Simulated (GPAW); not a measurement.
A run of GPAW 26.7.0 is set up as follows.

The input run.py:

```python
from ase import Atoms
from ase.dft.bandgap import bandgap
from ase.io import write
from ase.units import GPa
from gpaw import GPAW, PW, setup_paths

setup_paths.insert(0, '.')

atoms = Atoms(['W', 'Ta', 'Nb'],
              cell=[[0.0, 2.33712389, 6.88074418],
                    [1.61582186, 0.0, 6.88074418],
                    [1.61582186, 2.33712389, 0.0]],
              scaled_positions=[[0.33238579, 0.33238579, 0.66761421],
                                [0.67105515, 0.67105515, 0.32894485],
                                [0.99656206, 0.99656206, 0.00343794]],
              pbc=True)

calc = GPAW(mode=PW(600),
            xc='PBEsol',
            kpts={'size': (7, 7, 7), 'gamma': True},
            occupations={'name': 'fermi-dirac', 'width': 0.05},
            nbands=37,
            convergence={'density': 1e-05, 'energy': 1e-05},
            maxiter=150,
            txt='gpaw.txt')
atoms.calc = calc
energy = atoms.get_potential_energy()
forces = atoms.get_forces()
stress = atoms.get_stress()
calc.write('gs.gpw')
write('result.traj', atoms)
print(f'Energy: {energy:.6f} eV')
print('Forces (eV/A):')
print(forces.round(4))
print('Stress (GPa):', (stress / GPa).round(3))
print('Fermi level:', round(calc.get_fermi_level(), 4), 'eV')
print(f'Gap: {bandgap(calc)[0]:.4f} eV, direct: {bandgap(calc, direct=True)[0]:.4f} eV')

path = atoms.cell.bandpath('GYTZGXA1Y,TX1,XAZ,LG', npoints=100, eps=1e-4)
bs_calc = calc.fixed_density(kpts=path, symmetry='off', nbands=53,
                             convergence={'bands': 'CBM+6.0', 'eigenstates': 1e-6}, txt='bands.txt')
bs = bs_calc.band_structure()
bs.write('bs.json')
print(f'Gap on the path: {bandgap(bs_calc)[0]:.4f} eV')
```

Potentials or basis: PAW data sets generated in the run's folder for this functional, pw.

Command:

```bash
$ gpaw-setup -f PBEsol Nb Ta W
$ OMP_NUM_THREADS=1 python run.py
```

(1) What does it give for the pressure?

(2) Predict the largest force.

(3) Predict the band gap along the path.

Answers

(1) -6.2 GPa.

(2) 0.218 eV/Å.

(3) none (metal or under the smearing width).

Caveat: spin-orbit coupling is left out, which moves the levels of the heavy elements; the program warned that so skewed a cell can give wrong results.

The PBEsol band structure behind this (3 atoms in its input) needed 9.9 min of wall time on one thread of Arm Neoverse V2. The host was shared with other jobs.
